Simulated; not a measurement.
# MgCl2, one cell by several methods

```
Mg Cl
1.0
     1.79800    1.03808    5.86300
    -1.79800    1.03808    5.86300
     0.00000   -2.07615    5.86300
Mg Cl
1 2
Direct
  0.00000 0.00000 0.00000
  0.25000 0.25000 0.25000
  0.75000 0.75000 0.75000
```

Atoms are numbered in the order listed.

The cell is COD entry 9009129, as deposited and not checked against the literature; nothing was relaxed. Its inner coordinates are ideal values, not refined ones.

Levels of theory: DFT, PBE, PAW with the program's default frozen-core files, scalar-relativistic; DFT, PBE, all-electron PAW with datasets made for the crystal, scalar-relativistic; DFT, PBE, all-electron LAPW, scalar-relativistic.

For PAW: a Γ-centred 8×8×8 k mesh, Fermi–Dirac smearing of 0.03 eV, cutoff 420 eV, no spin polarisation. The crystal-made all-electron datasets (AE datasets) take a cutoff of 200 eV at this cell. LAPW targets a basis error of 1 meV/atom. The runs share mesh, smearing and spin set-up. Plane-wave (PAW) pressures include the program's estimate of the Pulay term.

Stress and pressure are positive in compression.

Levels count from the top of the valence band.

| quantity | PAW | AE datasets | LAPW |
| --- | --- | --- | --- |
| pressure (GPa) | 0.15 | 0.15 | 0.15 |
| stress xx (GPa) | 0.98 | 0.98 | 0.98 |
| stress zz (GPa) | -1.51 | -1.50 | -1.50 |
| force on Cl2, z (eV/Å) | 0.614 | 0.612 | 0.613 |
| band gap (eV) | 5.387 | 5.386 | 5.386 |
| highest filled level at H0 (eV) | -0.752 | -0.752 | -0.752 |
| lowest empty level at H0 (eV) | 7.324 | 7.322 | 7.322 |
| highest filled level at L (eV) | -0.705 | -0.705 | -0.705 |
| lowest empty level at L (eV) | 7.020 | 7.019 | 7.019 |
| highest filled level at Γ (eV) | 0.000 | 0.000 | 0.000 |
| lowest empty level at Γ (eV) | 5.387 | 5.386 | 5.386 |

PAW's pressure differs from the LAPW value by about 0.01 GPa or less. Datasets made for the crystal and LAPW share parts of one code, so their agreement isn't an independent check.

Time and hardware: 3 timed runs behind this (inputs of 3 atoms) took 13 to 23 s of wall time each, on one thread (processor not recorded). The program was a development build.
